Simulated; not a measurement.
# Th2TeN2 (I4/mmm): reference runs

Reference runs on Th2TeN2: the cell as given and a disturbed copy.

Everything below comes from runs of the program. Logs are shortened: lines on timing, memory, paths and dates and some standing lists are left out, and cuts for length are marked.

## 1. The structure

Symmetry: I4/mmm, No. 139, tetragonal system. The conventional cell has a = 4.094 Å, b = 4.094 Å, c = 13.014 Å, α = 90.00°, β = 90.00°, γ = 90.00°. Around Th (site symmetry 4mm) lie 4 N at 2.38 Å. Te (site symmetry 4/mmm) is surrounded by 8 Th at 3.54 Å and 8 N at 3.84 Å. Around N (site symmetry -4m2) lie 4 Th at 2.38 Å.

## 2. Single point, PBE

input.yaml

```yaml
crystal:
  lattice:
    - [-2.04695, 2.04695, 6.507]
    - [2.04695, -2.04695, 6.507]
    - [2.04695, 2.04695, -6.507]
  atoms:
    - { symbol: Th, position: [0.656, 0.656, 0.0] }
    - { symbol: Th, position: [0.344, 0.344, 0.0] }
    - { symbol: Te, position: [0.0, 0.0, 0.0] }
    - { symbol: "N", position: [0.75, 0.25, 0.5] }
    - { symbol: "N", position: [0.25, 0.75, 0.5] }
hamiltonian:
  xc: pbe
  pseudopotentials: { kind: paw }
kpoints:
  mp_grid: { grid: [9, 9, 9] }
scf:
  occupations: { method: fermi_dirac, width: 0.05 }
output:
  forces: true
  stress: true
  eigenvalues: true
  write_density: true
  write_potential: true
  elf: true
  volumetric_format: npy
```

Potentials or basis: built-in PAW.

The run is started by

```bash
dft run input.yaml --threads 2 --pin off --max-ram 5120MiB --backend cpu --events-out ev --progress --plain --runs-dir out
```

Log:

```text
Warning: RAYON_NUM_THREADS=2 ignored (pool sized by the plan → 2); use --threads N
basis.fft_grid_basis auto: the FFT boxes are laid along the combinations [[1, -1, 0], [0, 1, 0], [1, 0, 1]] of the cell's own vectors, 5.790, 7.122 and 4.094 Å long. The dense box has 40×48×30 points. Along the cell's own vectors, as sized, it would have 48×48×48, 1.92 times as many. Of the 16 symmetry operations that the crystal satisfies within crystal.symmetry.tolerance (time reversal apart; of a slab, those that keep its plane) the dense box along the cell's own vectors carries 16, and the one as laid loses 14 of those. basis.fft_grid_basis: typed keeps the cell's own vectors: state it where this run's energies or levels are differenced outside the engine with another run's, or held beside a run that keeps those vectors. Those combinations have planes normal to reciprocal vector 3, as the cell's own vectors have. Each planar average written beside output.write_density, output.write_potential has a row for each plane of the box: 30. The volumetric files lie along those combinations, not along the cell's own vectors: a cube or XSF file states them, and fields.json those of NumPy files.
Engine: dft, aarch64-unknown-linux-gnu
Pseudopotentials: kind: paw
Pseudopotential: Th, paw, valence charge 12, recommended cutoff 420 eV (normal), Th.paw
Pseudopotential: Te, paw, valence charge 16, recommended cutoff 420 eV (normal), Te.paw
Pseudopotential: N, paw, valence charge 5, recommended cutoff 420 eV (normal), N.paw
Functional definition: PBE
  parameter kappa = 0.804
  parameter beta = 0.06672455060314922
  exchange = pbe_x(kappa = kappa, mu = beta*pi^2/3)
  correlation = pbe_c(beta = beta)
Crystal: 5 atoms, lattice volume = 109.057 Å³
Basis set: ecut = 420 eV, 2137 PW (Γ), FFT grids on a1−a2, a2, a1+a3, exchange–correlation on 80×96×60 points (8 copies of the dense FFT grid, shifted against one another)
Bands: 30, of which v1, the nominal top of the filled ones, is band 25 counted from 1 (24 counted from 0)
Symmetry: 16 space group operations
Space group: I4/mmm (ITA 139), of the structure as read, at distance tolerance 4.8e-5 Å
k-points: 75 of 729
Non-local potential: Th, projectors of the file, l = 0: 3, l = 1: 2, l = 2: 2, l = 3: 3
Non-local potential: Te, projectors of the file, l = 0: 2, l = 1: 2, l = 2: 2, l = 3: 2
Non-local potential: N, projectors of the file, l = 0: 2, l = 1: 2, l = 2: 1
PAW form: soft (Blöchl's): semilocal exchange-correlation on the pseudo side does not see the compensation charge
PAW one-centre angular grid: Th, 590 points (default); XC on 64 Gauss nodes
PAW one-centre angular grid: Te, 590 points (default); XC on 64 Gauss nodes
PAW one-centre angular grid: N, 110 points (default); XC on 64 Gauss nodes
Initial density: superposition of atomic densities (neutral atoms: chi_scale 0, normalization atom), corrected by the library's trained network
Initial wavefunctions: pseudopotential atomic-orbital guess
Functional: x = pbe(κ = 0.804, μ = 0.2195149727645171), c = pbe(β = 0.06672455060314922)
SCF iter   1: F=—  HF=-34224.130634 eV  |F-HF|=—  |Δ(HF+E_count)|=         —  Δρ=3.58e-3  dr2=5.26e-3  ethr=1.77e-3  ⟨swp⟩=6.5  Hψ=10650  notcnv=0
preconditioner: auto → Resta (q_TF=auto, 2.396 Å⁻¹)  ε∞=4.7  [insulator: Δε(μ)=1.247 eV  Ē_g=11.067 eV  σ=0.050 eV  W_gap=1.00  n_scr=32 (ndim 8)  ℏωp=21.3 eV  f_vac=0.000  D(μ)=0.00/eV (n_scr^D=0)  ε∞_Penn≈4.7]
SCF iter   2: F=—  HF=-34224.134882 eV  |F-HF|=—  |Δ(HF+E_count)|=   4.25e-3  Δρ=2.03e-3  dr2=1.90e-3  ethr=1.05e-5  ⟨swp⟩=2.1  Hψ=4836  notcnv=0
SCF iter   3: F=—  HF=-34224.137712 eV  |F-HF|=—  |Δ(HF+E_count)|=   2.83e-3  Δρ=3.20e-4  dr2=1.15e-4  ethr=3.81e-6  ⟨swp⟩=2.6  Hψ=3789  notcnv=0
SCF iter   4: F=—  HF=-34224.137700 eV  |F-HF|=—  |Δ(HF+E_count)|=   1.29e-5  Δρ=1.45e-4  dr2=2.59e-5  ethr=2.29e-7  ⟨swp⟩=2.0  Hψ=3968  notcnv=0
SCF iter   5: F=—  HF=-34224.137726 eV  |F-HF|=—  |Δ(HF+E_count)|=   2.66e-5  Δρ=1.09e-4  dr2=1.71e-5  ethr=5.18e-8  ⟨swp⟩=2.0  Hψ=3968  notcnv=0
SCF iter   6: F=—  HF=-34224.137724 eV  |F-HF|=—  |Δ(HF+E_count)|=   2.26e-6  Δρ=2.48e-5  dr2=5.30e-7  ethr=3.42e-8  ⟨swp⟩=2.0  Hψ=3142  notcnv=0
SCF iter   7: F=-34224.137724 eV  HF=-34224.137724 eV  |F-HF|=1.46e-11  |Δ(HF+E_count)|=   2.94e-7  Δρ=4.26e-6  dr2=1.63e-8  ethr=2.00e-10  ⟨swp⟩=13.5  Hψ=19008  notcnv=0
SCF 1 converged in 7 iterations: F = -34224.137724 eV  dr2 = 1.63e-8
SCF converged after 7 iterations
Free energy (F): -34224.137724 eV
Harris-Foulkes:  -34224.137724 eV  (|F-HF|=1.46e-11)
Internal energy: -34224.137724 eV  (E = F + TS)
E sigma→0 (E₀):  -34224.137724 eV
Entropy (-TS):   -0.000000 eV (-0.000 meV/atom)
Fermi energy:    13.045416 eV
--- Per-component energies (eV) ---
  E_band       = -193.638992
  E_kinetic    = 894.237560
  E_local      = -2247.720772  (includes V_loc(G=0)·N_el)
  E_nonlocal   = 100.531223
  E_hartree    = 1092.991624
  E_xc         = -1023.504008
  E_vxc        = -613.725858  (∫ρ·V_xc dr)
  E_paw        = -29015.389162  (= ΣΔE_a)
  E_vpaw       = -512.947637  (= ΣTr[D̂ρ^β])
  E_aug_tail   = -0.000023  (compensation charges beyond the density's cutoff)
  E_ewald      = -4025.284166
  E_smearing   = -0.000000  (= −TS)
  E_closure    = 0.000000  (closes the sum)
  Σ components = -34224.137724   (vs F -34224.137724, Δ=0.00e0)
--- Forces (eV/Å), atoms counted from 1 ---
  atom   1  Th    -0.00000000     0.00000000     2.22086707
  atom   2  Th     0.00000000     0.00000000    -2.22086707
  atom   3  Te     0.00000000    -0.00000000    -0.00000000
  atom   4  N     -0.00000000     0.00000000     0.00000000
  atom   5  N      0.00000000    -0.00000000     0.00000000
  max |Σ_I F_I| component: 4.44e-16 eV/Å
--- Stress (GPa, compression-positive) ---
       -2.846398       0.000000       0.000000
        0.000000      -2.846398       0.000000
        0.000000      -0.000000      -3.245459
  P = ⅓ Tr σ = -2.9794 GPa (-29.794 kbar)
--- Band table (eV; the first three rows and the last of 75) ---
  k-point 0: bands = ["-25.8370", "-25.7309", "-23.5425", "-23.5380", "-23.5207", "-23.5207", "-23.5074", "-5.3193", "-3.9973", "-3.9973", "-3.5822", "-3.5369", "-3.5369", "-0.0453", "0.4633", "2.4450", "7.9262", "9.3953", "9.8455", "9.8455", "10.5758", "10.5758", "11.7191", "12.4035", "12.4035", "13.6607", "14.5096", "14.8522", "15.4695", "15.5615"]
  k-point 1: bands = ["-25.8269", "-25.7322", "-23.5427", "-23.5375", "-23.5208", "-23.5207", "-23.5072", "-5.3116", "-4.2339", "-4.0675", "-3.6891", "-3.5848", "-3.5397", "0.2810", "0.8108", "2.2981", "8.1907", "9.4438", "9.8570", "9.9142", "10.5520", "10.5859", "11.5072", "11.6487", "12.1448", "13.9744", "14.9530", "15.0357", "15.3010", "15.5253"]
  k-point 2: bands = ["-25.8013", "-25.7354", "-23.5431", "-23.5361", "-23.5210", "-23.5207", "-23.5067", "-5.3236", "-4.7170", "-4.1484", "-3.9438", "-3.7035", "-3.5302", "0.9828", "1.5086", "2.0693", "8.9396", "9.5478", "9.8344", "10.1002", "10.1695", "10.3587", "10.4909", "11.2881", "12.0596", "14.2159", "14.9773", "15.1904", "15.2993", "15.7222"]
  k-point 74: bands = ["-25.8230", "-25.7408", "-23.5426", "-23.5378", "-23.5207", "-23.5207", "-23.5073", "-5.1454", "-4.2469", "-4.0051", "-3.8502", "-3.5637", "-3.5135", "0.1140", "1.2485", "1.8399", "9.0360", "9.5132", "9.5896", "9.5930", "9.8236", "11.0847", "11.2506", "11.6260", "11.6427", "13.9040", "14.2954", "15.4325", "15.5681", "15.7737"]
```

rho_z.tsv:

```text
# z_ang	rho[e/angstrom^3]
# format = dft-planar-average/11
# lattice	-2.046950000	2.046950000	6.507000000
# lattice	2.046950000	-2.046950000	6.507000000
# lattice	2.046950000	2.046950000	-6.507000000
# sites	5
# site	90	0.000000000	0.000000000	8.537184000
# site	90	0.000000000	0.000000000	4.476816000
# site	52	0.000000000	0.000000000	0.000000000
# site	7	0.000000000	2.046950000	3.253500000
# site	7	2.046950000	0.000000000	3.253500000
0.000000	7.269201e-1
0.237396	7.132453e-1
0.474791	6.750886e-1
0.712187	6.198703e-1
0.949583	5.567594e-1
1.186979	4.940628e-1
[... 22 lines left out ...]
6.647080	6.750886e-1
6.884476	7.132453e-1
```

v_z.tsv:

```text
# z_ang	v_es[eV]	v_tot[eV]
# format = dft-planar-average/11
# xc	pbe
# density_cutoff_ev	1680
# datasets	Th=:simpson_from_first_knot:soft	Te=:simpson_from_first_knot:soft	N=:simpson_from_first_knot:soft
# lattice	-2.046950000	2.046950000	6.507000000
# lattice	2.046950000	-2.046950000	6.507000000
# lattice	2.046950000	2.046950000	-6.507000000
# sites	5
# site	90	0.000000000	0.000000000	8.537184000
# site	90	0.000000000	0.000000000	4.476816000
# site	52	0.000000000	0.000000000	0.000000000
# site	7	0.000000000	2.046950000	3.253500000
# site	7	2.046950000	0.000000000	3.253500000
0.000000	6.476715e-1	-1.176040e1
0.237396	7.333870e-1	-1.160929e1
0.474791	1.007311e0	-1.116195e1
0.712187	1.508795e0	-1.041530e1
0.949583	2.278468e0	-9.345757e0
1.186979	3.328294e0	-7.960030e0
[... 22 lines left out ...]
6.647080	1.007311e0	-1.116195e1
6.884476	7.333870e-1	-1.160929e1
```

It took 15 s on 2 threads of Arm Neoverse V1, shared host; peak memory 0.53 GiB.

Results:

```
Free energy            : -34224.1377 eV
Pressure               : -3.0 GPa
Largest force          : 2.221 eV/Å
Band gap on the k mesh : 1.26 eV, direct
```

Forces in eV/Å, atoms in the order of the input:
```
Th   0.000  0.000  2.221
Th   0.000  0.000 -2.221
Te   0.000  0.000  0.000
N    0.000  0.000  0.000
N    0.000  0.000  0.000
```

Levels at points of the mesh, in eV from the valence-band top:
| k point | band 22 | band 23 | band 24 | band 25 | band 26 | band 27 | band 28 | band 29 |
| --- | --- | --- | --- | --- | --- | --- | --- | --- |
| (0.00, 0.00, 0.00) | -1.83 | -0.68 | 0.00 | 0.00 | 1.26 | 2.11 | 2.45 | 3.07 |

Caveat: odd divisions of the mesh miss points on the zone boundary, where band edges often lie, so the gap on the mesh can be too wide; spin-orbit coupling is left out, which moves the levels of the heavy elements; forces of over 1 eV/Å show positions far from the minimum, so gaps and moduli don't describe the material at rest. A k mesh can miss the band edges.

## 3. Single point, PBE (atoms moved at random, drawn with an rms of 0.05 Å)

input.yaml

```yaml
crystal:
  lattice:
    - [-2.04695, 2.04695, 6.507]
    - [2.04695, -2.04695, 6.507]
    - [2.04695, 2.04695, -6.507]
  atoms:
    - { symbol: Th, position: [0.657924, 0.662688, 0.015513] }
    - { symbol: Th, position: [0.354277, 0.341112, 0.0061] }
    - { symbol: Te, position: [0.006022, -0.003256, -0.000166] }
    - { symbol: "N", position: [0.759504, 0.231779, 0.493203] }
    - { symbol: "N", position: [0.252452, 0.74358, 0.496202] }
hamiltonian:
  xc: pbe
  pseudopotentials: { kind: paw }
kpoints:
  mp_grid: { grid: [9, 9, 9] }
scf:
  occupations: { method: fermi_dirac, width: 0.05 }
output:
  forces: true
  stress: true
  eigenvalues: true
```

Potentials or basis: built-in PAW.

The run is started by

```bash
dft run input.yaml --threads 2 --pin off --max-ram 5120MiB --backend cpu --events-out ev --progress --plain --runs-dir out
```

It took 72 s on 2 threads of Arm Neoverse V1, shared host; peak memory 1.1 GiB.

It converged, with:

| Property | Result |
| --- | --- |
| Free energy | -34223.9707 eV |
| Pressure | -3.9 GPa |
| Largest force | 2.900 eV/Å |
| Band gap on the k mesh | 1.16 eV, direct |

Forces on the atoms (eV/Å):
```
Th  -0.390  0.056  2.873
Th  -0.065 -0.091 -2.749
Te   0.000  0.021 -0.128
N    0.487 -0.211  0.058
N   -0.031  0.225 -0.053
```

Stress tensor (GPa, compression positive):
```
-3.40 -0.04  0.56
-0.04 -3.66 -0.25
 0.56 -0.25 -4.58
```

Levels at points of the mesh, in eV from the valence-band top:
| k point | band 21 | band 22 | band 23 | band 24 | band 25 | band 26 | band 27 | band 28 | band 29 | band 30 |
| --- | --- | --- | --- | --- | --- | --- | --- | --- | --- | --- |
| (0.00, 0.00, 0.00) | -1.85 | -1.84 | -0.70 | -0.01 | 0.00 | 1.16 | 1.96 | 2.38 | 3.09 | 3.17 |

Caveat: odd divisions of the mesh miss points on the zone boundary, where band edges often lie, so the gap on the mesh can be too wide; spin-orbit coupling is left out, which moves the levels of the heavy elements.
